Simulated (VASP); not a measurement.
# Al2O3: atomic charges with PBEsol

The system is Al2O3.

```
CELL_PARAMETERS angstrom
2.39880 1.38495 4.46271
-2.39880 1.38495 4.46271
0.00000 -2.76990 4.46271
ATOMIC_POSITIONS crystal
Al 0.69320 0.69320 0.69320
Al 0.30680 0.30680 0.30680
Al 0.50000 0.50000 0.50000
Al 0.00000 0.00000 0.00000
O 0.10797 0.39604 0.72036
O 0.27964 0.89203 0.60396
O 0.60396 0.27964 0.89203
O 0.39604 0.72036 0.10797
O 0.72036 0.10797 0.39604
O 0.89203 0.60396 0.27964
```

Measurements of this composition are mostly on another form, of space group No. 167.

```
Program                : VASP 6.6.1
Task                   : atomic charges
Functional             : PBEsol
Potentials or basis    : VASP PAW PBE potentials, release 64 (Al, O)
Cutoff                 : 520 eV
k mesh                 : 5 × 5 × 5
Occupations            : gaussian, width 0.02 eV
Spin                   : no spin polarisation
Further INCAR settings : ALGO = Fast; EDIFF = 1e-06
```

| Quantity | Value |
| --- | --- |
| Pressure | 2.9 GPa |
| Largest force | 0.157 eV/Å |
| Band gap on the k mesh | 5.97 eV, indirect (least direct gap 5.99 eV) |
| Valence electrons inside the program's atomic spheres | Al 0.75, 0.69, 0.71; O 5.16 |

Forces in eV/Å, atoms in the order of the input:
```
Al   0.000  0.000  0.022
Al   0.000  0.000 -0.022
Al   0.000  0.000  0.000
Al   0.000  0.000  0.000
O    0.066 -0.033  0.139
O    0.004 -0.074 -0.139
O    0.062  0.041 -0.139
O   -0.062 -0.041  0.139
O   -0.004  0.074  0.139
O   -0.066  0.033 -0.139
```

Stress tensor (GPa, compression positive):
```
2.98 0.00 0.00
0.00 2.98 0.00
0.00 0.00 2.86
```

Levels at points of the mesh, in eV from the valence-band top:
```tsv
k point	band 22	band 23	band 24	band 25	band 26	band 27
(0.00, 0.00, 0.00)	-0.05	-0.02	-0.02	5.97	8.87	10.81
```

Run time: 46 s on 1 thread of Intel(R) Xeon(R) 6975P-C (Granite Rapids), on a shared host, peak memory 0.25 GiB.

Caveat: the PAW data sets were made with another functional, which shifts forces and pressure a little; an odd mesh through Γ misses points on the zone boundary, where band edges often lie. As with any semilocal functional, this PBEsol gap is likely too small.
